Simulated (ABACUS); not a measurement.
# HoBi (Fm-3m) in ABACUS: settings compared

Aim: see how the results for HoBi move with the level of theory and the settings. Levels: LDA, PBE, PBEsol. Tasks: single point.

Everything below comes from runs of ABACUS 3.10.1. Logs are shortened: lines on timing, memory, paths and dates and some standing lists are left out, and cuts for length are marked.

### Step 1. The structure

The structure is cubic, space group Fm-3m (No. 225). Conventional cell: a = 6.228 Å, b = 6.228 Å, c = 6.228 Å, α = 90.00°, β = 90.00°, γ = 90.00°. Bi (site symmetry m-3m) has 6 Ho at 3.11 Å as nearest neighbours. Ho (site symmetry m-3m) is surrounded by 6 Bi at 3.11 Å.

### Step 2. Single point, LDA

INPUT reads:

```
INPUT_PARAMETERS
suffix              HoBi
calculation         scf
basis_type          lcao
pseudo_dir          ./
orbital_dir         ./
symmetry            1
dft_functional      pz
ecutwfc             100
pseudo_rcut         10
nspin               1
nbands              17
ks_solver           genelpa
smearing_method     fd
smearing_sigma      0.00367493
scf_thr             1e-07
scf_nmax            100
mixing_type         broyden
mixing_beta         0.7
cal_force           1
cal_stress          1
out_mul             1
```

STRU reads:

```
ATOMIC_SPECIES
Bi 208.9804 Bi.upf
Ho 164.9303 Ho.upf

NUMERICAL_ORBITAL
Bi_confined-atom_8au_2s2p2d.orb
Ho_confined-atom_8au_3s2p2d1f.orb

LATTICE_CONSTANT
8.3220912437

LATTICE_VECTORS
0.0000000000 0.7071067812 0.7071067812
0.7071067812 0.0000000000 0.7071067812
0.7071067812 0.7071067812 0.0000000000

ATOMIC_POSITIONS
Cartesian

Bi
0.0
1
0.7071067812 0.7071067812 0.7071067812 1 1 1

Ho
0.0
1
0.0000000000 0.0000000000 0.0000000000 1 1 1
```

KPT reads:

```
K_POINTS
0
Gamma
7 7 7 0 0 0
```

Potentials or basis: PseudoDojo NC SR 0.4.1 PBE standard, lanthanides 3+ (f in core), DZP LCAO (the cutoffs set its grid).

The run is started by

```bash
$ OMP_NUM_THREADS=1 mpirun -np 4 abacus > log
```

running log:

```text
ABACUS v3.10.1

               Atomic-orbital Based Ab-initio Computation at UStc

 ------------------------------------------------------------------------------------

 READING GENERAL INFORMATION
                           global_out_dir = OUT.HoBi/
                           global_in_card = INPUT
                               pseudo_dir = ./
                              orbital_dir = ./
                                    DSIZE = 4
                                    GSIZE = 1

 READING UNITCELL INFORMATION
                                    ntype = 2
                  lattice constant (Bohr) = 8.32209
              lattice constant (Angstrom) = 4.40386

 READING ATOM TYPE 1
                               atom label = Bi
                      L=0, number of zeta = 2
                      L=1, number of zeta = 2
                      L=2, number of zeta = 2
             number of atom for this type = 1

 READING ATOM TYPE 2
                               atom label = Ho
                      L=0, number of zeta = 3
                      L=1, number of zeta = 2
                      L=2, number of zeta = 2
                      L=3, number of zeta = 1
             number of atom for this type = 1

                        TOTAL ATOM NUMBER = 2
CARTESIAN COORDINATES ( UNIT =       8.322091243700 Bohr ).
    atom                   x                   y                   z     mag                  vx                  vy                  vz
tauc_Bi1            0.7071067812        0.7071067812        0.7071067812  0.0000        0.0000000000        0.0000000000        0.0000000000
tauc_Ho1            0.0000000000        0.0000000000        0.0000000000  0.0000        0.0000000000        0.0000000000        0.0000000000

                          Volume (Bohr^3) = 407.551
                             Volume (A^3) = 60.3928

 Lattice vectors: (Cartesian coordinate: in unit of a_0)
                   +0           +0.707107           +0.707107
            +0.707107                  +0           +0.707107
            +0.707107           +0.707107                  +0
 Reciprocal vectors: (Cartesian coordinate: in unit of 2 pi/a_0)
            -0.707107           +0.707107           +0.707107
            +0.707107           -0.707107           +0.707107
            +0.707107           +0.707107           -0.707107
 The esolver type has been set to : ksdft_lcao

                PAO radial cut off (Bohr) = 10

 Read in pseudopotential file is Bi.upf
                     pseudopotential type = NC
          exchange-correlation functional = PBE
                 nonlocal core correction = 1
                        valence electrons = 15
                                     lmax = 2
                           number of zeta = 3
[... 186 lines left out ...]
              searching radius is (Bohr)) = 21.1
         searching radius unit is (Bohr)) = 8.32
                         PeriodicBoundary = 1
                        Radius(unit:lat0) = 2.53
                                   glayer = [ 5, 5, 5 ]
                             glayer_minus = [ 4, 4, 4 ]

Find the coordinate range of the input atom(unit:lat0).
                                  min_tau = [ -5.66, -5.66, -5.66 ]
                                  max_tau = [ 6.36, 6.36, 6.36 ]
                                BoxNumber = [ 9, 9, 9 ]

 SETUP EXTENDED REAL SPACE GRID FOR GRID INTEGRATION
                          real space grid = [ 54, 54, 54 ]
                 big cell numbers in grid = [ 27, 27, 27 ]
             meshcell numbers in big cell = [ 2, 2, 2 ]
                        extended fft grid = [ 32, 32, 32 ]
                dimension of extened grid = [ 92, 92, 92 ]
                            UnitCellTotal = 125
              Atom number in sub-FFT-grid = 2
    Local orbitals number in sub-FFT-grid = 44
                                ParaV.nnr = 30258
                                 init_chg = atomic

 LCAO ALGORITHM --------------- ION=   1  ELEC=   1--------------------------------

 Density error is 0.0476748037741
----------------------------------------------------------
     Energy           Rydberg                 eV
----------------------------------------------------------
 E_KohnSham     -251.8223380910      -3426.2186817197
 E_Harris       -252.0716888549      -3429.6112729098
 E_Fermi        0.7961954059         10.8327942423
----------------------------------------------------------
[... 80 lines left out ...]
 Density error is 4.62648164635e-09
----------------------------------------------------------
     Energy           Rydberg                 eV
----------------------------------------------------------
 E_KohnSham     -251.8292963596      -3426.3133538209
 E_KS(sigma->0) -251.8291585013      -3426.3114781625
 E_Harris       -251.8292963680      -3426.3133539355
 E_band         -15.5454184969       -211.5062693520
 E_one_elec     -67.9042824459       -923.8851598652
 E_Hartree      46.2332821688        629.0360747373
 E_xc           -64.8135819593       -881.8340224364
 E_Ewald        -165.3444384066      -2249.6264949398
 E_entropy(-TS) -0.0002757166        -0.0037513169
 E_descf        0.0000000000         0.0000000000
 E_exx          0.0000000000         0.0000000000
 E_Fermi        0.8019201435         10.9106832923
----------------------------------------------------------

 charge density convergence is achieved
 final etot is -3426.3133538 eV
 EFERMI = 10.910683292 eV

 STATE ENERGY(eV) AND OCCUPATIONS    NSPIN == 1
 1/20 kpoint (Cartesian) = 0.0000 0.0000 0.0000 (1711 pws)
       1       -38.3848     0.00583090
       2       -13.2871     0.00583090
       3       -13.2871     0.00583090
       4       -13.2871     0.00583090
       5       -10.9047     0.00583090
       6       -10.9047     0.00583090
[... 9 lines left out ...]
      16        12.0104    1.63640e-12
[... 82 lines left out ...]
       4       -13.3100       0.139942
       5       -10.8857       0.139942
       6       -10.8478       0.139942
[... 9 lines left out ...]
      16        13.2767    3.93878e-22
      17        14.6881    2.16696e-34

[... levels at 14 further k points ...]

 correction force for each atom along direction 1 is 2.64759e-14
 correction force for each atom along direction 2 is -2.31397e-14
 correction force for each atom along direction 3 is 8.00931e-14
------------------------------------------------------------------------------------------
 TOTAL-FORCE (eV/Angstrom)
------------------------------------------------------------------------------------------
                       Bi1         0.0000000000         0.0000000000         0.0000000000
                       Ho1         0.0000000000         0.0000000000         0.0000000000
------------------------------------------------------------------------------------------

----------------------------------------------------------------
 TOTAL-STRESS (KBAR)
----------------------------------------------------------------
       -24.2445320161        -0.0000000000         0.0000000000
        -0.0000000000       -24.2445320161         0.0000000000
        -0.0000000000         0.0000000000       -24.2445320161
----------------------------------------------------------------
 TOTAL-PRESSURE: -24.244532 KBAR

 --------------------------------------------
 !FINAL_ETOT_IS -3426.3133538209463040 eV
 --------------------------------------------
```

It took 5.5 s on 4 MPI ranks of Intel Xeon 6975P-C (Granite Rapids), shared host; peak memory 0.48 GiB.

What came out:

```yaml
Free_energy: -3426.3134 eV
Band_gap_on_the_k_mesh: none (metal or under the smearing width)
Mulliken_charges: Bi -0.86; Ho +0.86 e
```

Caveat: the atomic orbitals were generated for these runs and aren't a published set; Mulliken charges move with the basis; spin-orbit coupling is left out, which moves the levels of the heavy elements; the 4f electrons are frozen in the core as for a trivalent ion, so they carry no moment and show no levels; the basis of atomic orbitals isn't converged, which shifts pressures, moduli and gaps.

### Step 3. Single point, PBE

Changes to INPUT since step 2:

```diff
@@ -7,3 +7,3 @@
 symmetry            1
-dft_functional      pz
+dft_functional      pbe
 ecutwfc             100
```

STRU is that of step 2.

KPT is that of step 2.

Potentials or basis: PseudoDojo NC SR 0.4.1 PBE standard, lanthanides 3+ (f in core), DZP LCAO (the cutoffs set its grid).

The run is started by

```bash
$ OMP_NUM_THREADS=1 mpirun -np 4 abacus > log
```

Run time: 5.4 s. Hardware: 4 MPI ranks of Intel Xeon 6975P-C (Granite Rapids), shared host; peak memory 0.48 GiB.

The run converged. Its results:

- Free energy: -3435.7761 eV
- Band gap on the k mesh: none (metal or under the smearing width)
- Mulliken charges: Bi -0.83; Ho +0.83 e

Levels at points of the mesh, in eV from the Fermi level:
```
           k point  band 11  band 12  band 13  band 14  band 15  band 16
(0.00, 0.00, 0.00)     0.97     0.97     0.97     1.13     1.13     1.13
```

Caveat: the atomic orbitals were generated for these runs and aren't a published set; Mulliken charges move with the basis; spin-orbit coupling is left out, which moves the levels of the heavy elements; the 4f electrons are frozen in the core as for a trivalent ion, so they carry no moment and show no levels; the basis of atomic orbitals isn't converged, which shifts pressures, moduli and gaps. Spin polarisation is off, so any magnetic state and its effect on volume and gap are missing.

### Step 4. Single point, PBEsol

Changes to INPUT since step 3:

```diff
@@ -7,3 +7,3 @@
 symmetry            1
-dft_functional      pbe
+dft_functional      pbesol
 ecutwfc             100
```

STRU is that of step 3.

KPT is that of step 3.

Potentials or basis: PseudoDojo NC SR 0.4.1 PBE standard, lanthanides 3+ (f in core), DZP LCAO (the cutoffs set its grid).

The run is started by

```bash
$ OMP_NUM_THREADS=1 mpirun -np 4 abacus > log
```

running log:

```text
ABACUS v3.10.1

               Atomic-orbital Based Ab-initio Computation at UStc

 ------------------------------------------------------------------------------------

 READING GENERAL INFORMATION
                           global_out_dir = OUT.HoBi/
                           global_in_card = INPUT
                               pseudo_dir = ./
                              orbital_dir = ./
                                    DSIZE = 4
                                    GSIZE = 1

 READING UNITCELL INFORMATION
                                    ntype = 2
                  lattice constant (Bohr) = 8.32209
              lattice constant (Angstrom) = 4.40386

 READING ATOM TYPE 1
                               atom label = Bi
                      L=0, number of zeta = 2
                      L=1, number of zeta = 2
                      L=2, number of zeta = 2
             number of atom for this type = 1

 READING ATOM TYPE 2
                               atom label = Ho
                      L=0, number of zeta = 3
                      L=1, number of zeta = 2
                      L=2, number of zeta = 2
                      L=3, number of zeta = 1
             number of atom for this type = 1

                        TOTAL ATOM NUMBER = 2
CARTESIAN COORDINATES ( UNIT =       8.322091243700 Bohr ).
    atom                   x                   y                   z     mag                  vx                  vy                  vz
tauc_Bi1            0.7071067812        0.7071067812        0.7071067812  0.0000        0.0000000000        0.0000000000        0.0000000000
tauc_Ho1            0.0000000000        0.0000000000        0.0000000000  0.0000        0.0000000000        0.0000000000        0.0000000000

                          Volume (Bohr^3) = 407.551
                             Volume (A^3) = 60.3928

 Lattice vectors: (Cartesian coordinate: in unit of a_0)
                   +0           +0.707107           +0.707107
            +0.707107                  +0           +0.707107
            +0.707107           +0.707107                  +0
 Reciprocal vectors: (Cartesian coordinate: in unit of 2 pi/a_0)
            -0.707107           +0.707107           +0.707107
            +0.707107           -0.707107           +0.707107
            +0.707107           +0.707107           -0.707107
[... 221 lines left out ...]
 LCAO ALGORITHM --------------- ION=   1  ELEC=   1--------------------------------

 Density error is 0.0440800803177
----------------------------------------------------------
     Energy           Rydberg                 eV
----------------------------------------------------------
 E_KohnSham     -251.9745969719      -3428.2902700718
 E_Harris       -252.1860628349      -3431.1674107410
 E_Fermi        0.8091740463         11.0093777035
----------------------------------------------------------
[... 80 lines left out ...]
 Density error is 5.90242532885e-09
----------------------------------------------------------
     Energy           Rydberg                 eV
----------------------------------------------------------
 E_KohnSham     -251.9802377680      -3428.3670170401
 E_KS(sigma->0) -251.9800935011      -3428.3650541884
 E_Harris       -251.9802378466      -3428.3670181092
 E_band         -15.4100446245       -209.6644133271
 E_one_elec     -67.9316686486       -924.2577682692
 E_Hartree      46.2890023310        629.7941864369
 E_xc           -64.9928445100       -884.2730145646
 E_Ewald        -165.3444384066      -2249.6264949398
 E_entropy(-TS) -0.0002885338        -0.0039257034
 E_descf        0.0000000000         0.0000000000
 E_exx          0.0000000000         0.0000000000
 E_Fermi        0.8140415719         11.0756037862
----------------------------------------------------------

 charge density convergence is achieved
 final etot is -3428.367017 eV
 EFERMI = 11.075603786 eV

 STATE ENERGY(eV) AND OCCUPATIONS    NSPIN == 1
 1/20 kpoint (Cartesian) = 0.0000 0.0000 0.0000 (1711 pws)
       1       -38.3932     0.00583090
       2       -13.2316     0.00583090
       3       -13.2316     0.00583090
       4       -13.2316     0.00583090
       5       -10.8819     0.00583090
       6       -10.8819     0.00583090
[... 9 lines left out ...]
      16        12.2001    9.97395e-13
[... 82 lines left out ...]
       4       -13.2539       0.139942
       5       -10.8633       0.139942
       6       -10.8264       0.139942
[... 9 lines left out ...]
      16        13.4794    1.84732e-22
      17        14.8892    1.05006e-34

[... levels at 14 further k points ...]

 correction force for each atom along direction 1 is 1.18422e-14
 correction force for each atom along direction 2 is 4.19774e-14
 correction force for each atom along direction 3 is 4.20846e-15
------------------------------------------------------------------------------------------
 TOTAL-FORCE (eV/Angstrom)
------------------------------------------------------------------------------------------
                       Bi1         0.0000000000         0.0000000000         0.0000000000
                       Ho1         0.0000000000         0.0000000000         0.0000000000
------------------------------------------------------------------------------------------

----------------------------------------------------------------
 TOTAL-STRESS (KBAR)
----------------------------------------------------------------
        -5.5731532788         0.0000000000        -0.0000000000
         0.0000000000        -5.5731532788         0.0000000000
        -0.0000000000         0.0000000000        -5.5731532788
----------------------------------------------------------------
 TOTAL-PRESSURE: -5.573153 KBAR

 --------------------------------------------
 !FINAL_ETOT_IS -3428.3670170400696406 eV
 --------------------------------------------
```

stdout:

```text
ABACUS v3.10.1

               Atomic-orbital Based Ab-initio Computation at UStc

 dft_functional readin is: pbesol
 dft_functional in pseudopot file is: PBE
 Please make sure this is what you need
[... 39 lines left out ...]
 GE9     -3.42836702e+03  -1.65119702e-10   5.9024e-09   0.45
----------------------------------------------------------------
 TOTAL-STRESS (KBAR)
----------------------------------------------------------------
        -5.5731532788         0.0000000000        -0.0000000000
         0.0000000000        -5.5731532788         0.0000000000
        -0.0000000000         0.0000000000        -5.5731532788
----------------------------------------------------------------
 TOTAL-PRESSURE: -5.573153 KBAR
```

mulliken.txt:

```text
 0
CALCULATE THE MULLIkEN ANALYSIS FOR EACH ATOM
 Total charge:	26
Decomposed Mulliken populations
0                             Zeta of Bi              Spin 1
s                                      0              1.8799
[... 60 lines left out ...]
SUM OVER M+Zeta                                       1.4147

fz^3                                   0              0.0227
fxz^2                                  0              0.0079
fyz^2                                  0              0.0162
fzx^2-zy^2                             0              0.0076
fxyz                                   0              0.0043
fx^3-3*xy^2                            0              0.0177
f3yx^2-y^3                             0              0.0317
SUM OVER M                                            0.1082
SUM OVER M+Zeta                                       0.1082

SUM OVER M+Zeta+L                                    10.1573

Total Charge on atom:                 Ho             10.1573
```

Run time: 5.5 s. Hardware: 4 MPI ranks of Intel Xeon 6975P-C (Granite Rapids), shared host; peak memory 0.48 GiB.

Results:

* Free energy: -3428.3670 eV
* Band gap on the k mesh: none (metal or under the smearing width)
* Mulliken charges: Bi -0.84; Ho +0.84 e

Caveat: the atomic orbitals were generated for these runs and aren't a published set; Mulliken charges move with the basis; spin-orbit coupling is left out, which moves the levels of the heavy elements; the 4f electrons are frozen in the core as for a trivalent ion, so they carry no moment and show no levels; the basis of atomic orbitals isn't converged, which shifts pressures, moduli and gaps. Spin polarisation is off, so any magnetic state and its effect on volume and gap are missing.

### Step 5. The runs side by side

| level | gap on the mesh (eV) |
| --- | --- |
| LDA | none |
| PBE | none |
| PBEsol | none |

Alike in all rows: task single point; potentials or basis PseudoDojo NC SR 0.4.1 PBE standard, lanthanides 3+ (f in core), DZP LCAO (the cutoffs set its grid); no spin polarisation; cell as given; k mesh 7 × 7 × 7; cutoff (eV) 1361; smearing fermi-dirac 0.05 eV.

Caveats: the atomic orbitals were generated for these runs and aren't a published set; spin-orbit coupling is left out, which moves the levels of the heavy elements; the 4f electrons are frozen in the core as for a trivalent ion, so they carry no moment and show no levels; the basis of atomic orbitals isn't converged, which shifts pressures, moduli and gaps.

Absolute energies hang on the potentials; compare differences alone.
